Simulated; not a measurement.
# Notes on CaCuF$_{4}$

```xyz
12
Lattice="-2.6894 2.6894 5.1617 2.6894 -2.6894 5.1617 2.6894 2.6894 -5.1617" Properties=species:S:1:pos:R:3 pbc="T T T"
Ca    0.0000    0.0000    2.5808
Ca    0.0000    0.0000    7.7425
Cu    0.0000    2.6894    0.0000
Cu    2.6894    0.0000    0.0000
F     0.9450    3.6344    1.3224
F     1.7443    0.9450    1.3224
F     1.7443   -0.9450    6.4841
F     0.9450    1.7443    6.4841
F     0.9450    1.7443    3.8393
F     1.7443   -0.9450    3.8393
F     1.7443    0.9450   -1.3224
F     0.9450    3.6344   -1.3224
```

Single point with PBE, with U = 5.47 eV and J = 0.97 eV on Cu d (all-electron-ortho-atomic projectors), collinear spin. Cutoff 420 eV, PAW datasets, 5×5×5 Γ-centred k mesh, fermi-dirac filling (width 0.1 eV).

Magnetic state (reached from a saved solution, and it need not be the lowest): Cu3 up, Cu4 up.

**Moments.** Cu3 +0.76, Cu4 +0.76 μB of spin moment in Bader basins; net size 2.00 μB a cell.
**Electronic structure.** The gap on the k mesh is 2.94 eV; the mesh may miss the band edges, so the true gap of this level can be smaller.
**Contacts.** Cu–F at 1.88 Å: least valence density 0.66 e/Å³ and ELF 0.15 there. Ca–F at 2.35 Å: least valence density 0.23 e/Å³ and ELF 0.06 there, a closed-shell (ionic or weak) contact. These are pseudo-fields; inside the PAW spheres they differ from the all-electron ones.
**Charges.** Bader charges in e: Ca +1.67, Cu +1.35, F -0.75. In the mean Ca gives up most and F takes most.
**Stress.** The pressure is 5.7 GPa (compression positive), so with the atoms held at these fractions the cell would first expand.

Origin: a database entry at a rescaled volume. Caveats: an odd or shifted mesh can miss the band edges, so this level's true gap may be smaller.

Time and hardware: the run behind this (12 atoms in its input) took 97 s of wall time on 2 threads (processor not recorded). The program was a development build.
